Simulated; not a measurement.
Runs of the program on PIr2. Symmetry: Fm-3m, No. 225, cubic system. The conventional cell has a = 5.535 Å, b = 5.535 Å, c = 5.535 Å, α = 90.00°, β = 90.00°, γ = 90.00°. Ir (site symmetry -43m) is surrounded by 4 P at 2.40 Å. Around P (site symmetry m-3m) lie 8 Ir at 2.40 Å.

| task | level | spin | cell | k mesh | points for each segment of the path | gap on the mesh (eV) | pressure (GPa) | relaxed volume (Å³/atom) |
| --- | --- | --- | --- | --- | --- | --- | --- | --- |
| band structure | LDA | SOC, no magnetisation | as given | 6 × 6 × 6 | 14 | none | -4.6 | - |
| band structure | RPBE | off | as given | 8 × 8 × 8 | 14 | none | (a) | - |
| relaxation of cell and atoms | PBEsol | off | relaxed | 8 × 8 × 8 | - | - | 0.0 | 14.12 |
| band structure | revPBE | off | as given | 8 × 8 × 8 | 14 | none | 10.7 | - |
| relaxation of cell and atoms | revPBE | off | relaxed | 8 × 8 × 8 | - | - | 0.0 | 14.66 |
| band structure | PBEsol | off | as given | 8 × 8 × 8 | 14 | none | (b) | - |
| band structure | PBEsol | SOC, no magnetisation | as given | 6 × 6 × 6 | 14 | none | (c) | - |
| relaxation of cell and atoms | RPBE | off | relaxed | 8 × 8 × 8 | - | - | 0.0 | 14.71 |

Alike in all rows: potentials or basis built-in PAW; cutoff (eV) 420; smearing fermi-dirac 0.05 eV.

Question: Fill in the values left out.

Answer: (a) 11.7; (b) -0.3; (c) -0.1.

Caveats: the PAW data sets come from PBE, with cores solved anew for the run's functional, which leaves a small shift of forces and pressure; spin-orbit coupling is left out, which moves the levels of the heavy elements (some runs); the plane-wave basis is chosen anew once the cell has moved, so the energies of steps on either side of that aren't comparable (some runs).

A k mesh can miss the band edges, and rows without SOC leave out spin-orbit coupling on Ir.

A gap of «none» marks a metal or a gap under the smearing width.

Time and hardware: 8 timed runs behind this (inputs of 3 atoms) took 2.7 to 34 s of wall time each (median 3.9 s), on 2 threads of Arm Neoverse V1. Of these: RPBE band structure, 2.7 s; PBEsol band structure, 2.7 s; revPBE band structure, 3.8 s; revPBE cell relaxation, 4.1 s; LDA band structure with spin-orbit coupling, 33 s; PBEsol band structure with spin-orbit coupling, 34 s. This isn't a like-for-like benchmark. The hosts were shared, so the times are rough. The program was a development build.
